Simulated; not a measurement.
**Zr$_{2}$Ga (I4/mcm): electronic heat capacity and spin susceptibility from the density of states**

Method: DFT PBE, scalar-relativistic, plane waves, PAW.

Cutoff 420 eV; k points 8×8×8 on the computed 6-atom cell (Γ-centred); Gaussian smearing, width 0.10 eV; no spin polarisation.

Relaxed cell: I4/mcm, a = 6.717 Å, b = 6.717 Å, c = 5.447 Å, α = 90.00°, β = 90.00°, γ = 90.00°, 6 atoms in the primitive cell. Whether it is the stable form of this composition wasn't checked.

The density of states at the Fermi level is 5.212 states/eV in the cell of 6 atoms (2 formula units; both spins, tetrahedra on a 12×12×12 mesh).

Question: What Sommerfeld coefficient and Pauli susceptibility does this give?

Answer: Per formula unit N(E_F) = 2.606 states/eV. γ = (π²/3) k_B² N(E_F) N_A = 2.357 mJ/(mol K²) per state/eV, so γ = 6.1 mJ/(mol K²), a mole of formula units. χ_P = μ_B² N(E_F) N_A = 3.23×10⁻⁵ emu/mol per state/eV gives 8.4×10⁻⁵ emu/mol. This is the bare band result: a measured γ of the same phase is as a rule larger by a factor 1 + λ from phonons and spin fluctuations, the spin part of χ is larger by the Stoner factor, and a measured χ also holds orbital and core terms. N(E_F) at one energy is sensitive to the mesh where the density of states has sharp peaks.

A run of the PBE single point behind this (6 atoms in its input) took 92 s of wall time on one thread of Intel Xeon Platinum 8488C (Sapphire Rapids). Launch command: `dft run input.yaml --threads 1 --pin off --max-ram 2560MiB --backend cpu --events-out ev --progress --plain --runs-dir out`. The host was shared with other jobs. The program was a development build.
